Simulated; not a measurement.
# ZrTiN2: the effect of screening

Crystal: ZrTiN2.

```
Zr Ti N
1.0
     3.15874    0.00000    0.00000
     0.00000    3.15874    0.00000
     0.00000    0.00000    4.45966
Zr Ti N
1 1 2
Direct
  0.00000 0.00000 0.00000
  0.50000 0.50000 0.50000
  0.50000 0.50000 0.00000
  0.00000 0.00000 0.50000
```

The cell comes from a database or a generator and needn't be the stable form of this composition.

Alike in all runs:

```yaml
Program: an electronic-structure code
Task: single point
Functional: HSE06 form with a typed share of exact exchange
Potentials_or_basis: built-in PAW
Cutoff: "420 eV (not typed: the program's choice for these potentials)"
k_mesh: 4 × 4 × 3
Occupations: fermi-dirac, width 0.05 eV
Spin: no spin polarisation
Screening_1/Å: 0.6
Share_of_exact_exchange: 0.25
```

Task: One run gave: pressure -6.2 GPa. Which screening did it use?
A. 0.15
B. 0.6
C. 0.4
D. 0.2
E. 0.3

Result: B.

```tsv
screening	pressure (GPa)
0.1	-8.8
0.15	-8.7
0.2	-8.5
0.3	-7.9
0.4	-7.4
0.6	-6.2
```

Caveats: all runs use coarse meshes; the PAW data sets come from PBE, with cores solved anew for the run's functional, which leaves a small shift of forces and pressure; the thresholds are loose for stress.

Cost: 6 timed runs behind this (inputs of 4 atoms) took 16 to 20 s of wall time each (median 16 s), on 2 threads of Intel Xeon Platinum 8259CL (Skylake/Cascade Lake). Launch command: `dft run input.yaml --threads 2 --pin off --max-ram 5632MiB --backend cpu --events-out ev --progress --plain --runs-dir out`. The hosts were shared with other jobs. The program was a development build.
